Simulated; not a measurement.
Input, command and steps of a relaxation.

```yaml
crystal:
  lattice:
    - [1.9827747403, 1.14475553, 3.3221116018]
    - [-1.9827747403, 1.14475553, 3.3221116018]
    - [0.0, -2.2895110601, 3.3221116018]
  atoms:
    - { symbol: Ge, position: [0.9991480248, 0.9991480248, 0.9991480248] }
    - { symbol: Se, position: [0.5218519752, 0.5218519752, 0.5218519752] }
basis:
  ecutwfc: 420
kpoints:
  mp_grid: { grid: [12, 12, 12] }
hamiltonian:
  xc: pbesol
scf:
  occupations: { method: gaussian, width: 0.02 }
output:
  forces: true
  stress: true
  eigenvalues: true
  write_density: true
  write_potential: true
  elf: true
  volumetric_format: npy
relax:
  adjacent_minimum: "off"
  f_tol: 0.01
  max_steps: 60
  cell: { stress_tol: 0.1 }
```

```bash
dft run input.yaml --threads 1 --pin off --max-ram 2560MiB --backend cpu --events-out ev --progress --plain --runs-dir out
```

These are results of DFT PBEsol, scalar-relativistic, plane waves, PAW, not measurements.

Of 6 frames 5 are shown, positions in Å and forces in eV/Å; the SCF threshold varies from step to step. Steps run on the plane waves of an earlier cell, with a Pulay correction in the pressure. The basis is chosen afresh for the last frame, the zero of the energies, and at times for earlier ones too; energy and pressure step there, also at an unchanged geometry.

```xyz
2
Lattice="1.9828 1.1448 3.3221 -1.9828 1.1448 3.3221 0.0000 -2.2895 3.3221" Properties=species:S:1:pos:R:3:forces:R:3 pbc="T T T" step=1 free_energy_over_end_meV_per_atom=5.30 pressure_GPa=-2.09
Ge    0.0000    0.0000    9.9578    0.0000    0.0000   -0.0998
Se    0.0000    0.0000    5.2010    0.0000    0.0000    0.0999
2
Lattice="1.9461 1.1236 3.2592 -1.9461 1.1236 3.2592 0.0000 -2.2471 3.2592" Properties=species:S:1:pos:R:3:forces:R:3 pbc="T T T" step=2 free_energy_over_end_meV_per_atom=1.76 pressure_GPa=1.35
Ge    0.0000    0.0000    9.7731    0.0000    0.0000    0.0235
Se    0.0000    0.0000    5.0985    0.0000    0.0000   -0.0234
2
Lattice="1.9613 1.1324 3.2820 -1.9613 1.1324 3.2820 0.0000 -2.2647 3.2820" Properties=species:S:1:pos:R:3:forces:R:3 pbc="T T T" step=3 free_energy_over_end_meV_per_atom=-0.05 pressure_GPa=-0.08
Ge    0.0000    0.0000    9.8374    0.0000    0.0000   -0.0153
Se    0.0000    0.0000    5.1382    0.0000    0.0000    0.0153
2
Lattice="1.9603 1.1318 3.2830 -1.9603 1.1318 3.2830 0.0000 -2.2635 3.2830" Properties=species:S:1:pos:R:3:forces:R:3 pbc="T T T" step=4 free_energy_over_end_meV_per_atom=-0.07 pressure_GPa=-0.02
Ge    0.0000    0.0000    9.8396    0.0000    0.0000   -0.0113
Se    0.0000    0.0000    5.1409    0.0000    0.0000    0.0113
2
Lattice="1.9593 1.1312 3.2868 -1.9593 1.1312 3.2868 0.0000 -2.2624 3.2868" Properties=species:S:1:pos:R:3:forces:R:3 pbc="T T T" step=6 free_energy_over_end_meV_per_atom=0.00 pressure_GPa=0.05
Ge    0.0000    0.0000    9.8477    0.0000    0.0000   -0.0020
Se    0.0000    0.0000    5.1502    0.0000    0.0000    0.0020
```

The run took 40 s on 1 thread of AMD EPYC 9R45 96-Core Processor (Zen 5), on a shared host, peak memory 0.56 GiB.